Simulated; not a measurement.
The system is ZrSe3.

```
Zr Se
1.0
     5.41090    0.00000    0.00000
     0.00000    3.74880    0.00000
    -1.22942    0.00000    9.36363
Zr Se
2 6
Cartesian
  3.4459 2.8116 3.2211
  0.7356 0.9372 6.1425
  -0.4156 2.8116 7.7812
  4.5971 0.9372 1.5825
  1.9280 2.8116 7.7344
  2.2535 0.9372 1.6293
  0.7395 2.8116 4.1762
  3.4420 0.9372 5.1875
```

Base run:

| Item | Value |
| --- | --- |
| Program | unnamed code |
| Functional | PBEsol |
| Potentials or basis | built-in PAW |
| Cutoff | 420 eV |
| Density cutoff | 1680 eV |
| k mesh | 5 × 7 × 3 |
| Occupations | fermi-dirac, width 0.05 eV |
| Spin | no spin polarisation |

Its results: band gap on the k mesh 0.53 eV, indirect (least direct gap 0.60 eV); pressure -0.4 GPa; largest force 0.273 eV/Å.

The run is repeated on the same cell with these changes: hubbard terms from none to Zr d U = 5 eV; hubbard projectors from none to ortho-atomic (the default). What comes out?

Band gap on the k mesh 0.72 eV, indirect (least direct gap 0.97 eV); pressure 2.7 GPa; largest force 0.468 eV/Å.

The U term pushes filled and empty states of the shell apart.

Caveats: this functional lacks dispersion, which binds the layers, so the pressure and a relaxed spacing across them are unreliable; the PAW data sets come from PBE, with cores solved anew for the run's functional, which leaves a small shift of forces and pressure; odd divisions of the mesh miss points on the zone boundary, where band edges often lie, so the gap on the mesh can be too wide (some runs); the k mesh misses the band edges, so the gap on the mesh is wider than the one along the path (some runs).

Not every run made on this cell is shown here.

Wall-clock times with 8 atoms in the input: PBEsol single point, 2.9 s on 4 threads of Intel Xeon 6975P-C (Granite Rapids); PBEsol+U band structure, 25 s on 4 threads of Arm Neoverse V1. Launch command: `dft run input.yaml --threads 4 --pin off --max-ram 11264MiB --backend cpu --events-out ev --progress --plain --runs-dir out`. The times give a sense of scale, and aren't a controlled comparison. The hosts were shared with other jobs. The program was a development build.
